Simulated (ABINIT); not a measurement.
Input of an ABINIT 10.8.3 (patched build) run:

Contents of run.abi:

```
ndtset 7
getwfk -1
scalecart1 3*0.9795861087
scalecart2 3*0.9864848297
scalecart3 3*0.9932883884
scalecart4 3*1.0000000000
scalecart5 3*1.0066227096
scalecart6 3*1.0131594038
scalecart7 3*1.0196128224

pp_dirpath "./"
pseudos "Ca.GGA_PBE-JTH.xml, Si.GGA_PBE-JTH.xml"

acell 3*1.0 Angstrom
rprim
     1.9191307342     1.1080106460     5.2785132902
    -1.9191307342     1.1080106460     5.2785132902
     0.0000000000    -2.2160212920     5.2785132902
ntypat 2
znucl 20 14
natom 3
typat 1 2 2
xred
     0.0000000000     0.0000000000     0.0000000000
     0.1968395500     0.1968395500     0.1968395500
     0.8031604500     0.8031604500     0.8031604500

ecut 12.0
pawecutdg 24.0

kptopt 1
ngkpt 8 8 8
nshiftk 1
shiftk 0.0 0.0 0.0

ixc 11

nband 13
occopt 3
tsmear 0.00183747

nstep 100
tolvrs 1.0e-9

iomode 3
prtwf 1
prtden 0
prteig 0
prtebands 0
enunit 1
```

Potentials or basis: JTH PAW PBE v2.0.

Launch:

```console
$ abinit run.abi > log 2>&1
```

**Question.** Predict the equilibrium volume.

**Answer.** 22.55 Å³/atom.

**Question.** Estimate the pressure derivative of the bulk modulus.

**Answer.** 4.3.

**Question.** What does it give for the bulk modulus at fixed shape and positions?

**Answer.** 65 GPa.

Energy against volume, from the lowest point:
```csv
volume (Å³/atom),energy (meV/atom)
21.102,21.12
21.551,9.64
22.000,2.80
22.449,0.00
22.898,0.98
23.347,5.23
23.796,12.53
```

Caveat: the cutoff is too short for stress, so the log's stress isn't used; pressures at fixed basis lie under the slope of the energies; the cell was scaled at fixed shape and fractional positions, which overstates the stiffness of a crystal with free parameters, most of all of layers and chains.

Cost: the PBE equation of state behind this (3 atoms in its input) took 3.5 min (wall time) on one thread of Arm Neoverse V2. The host was shared with other jobs.
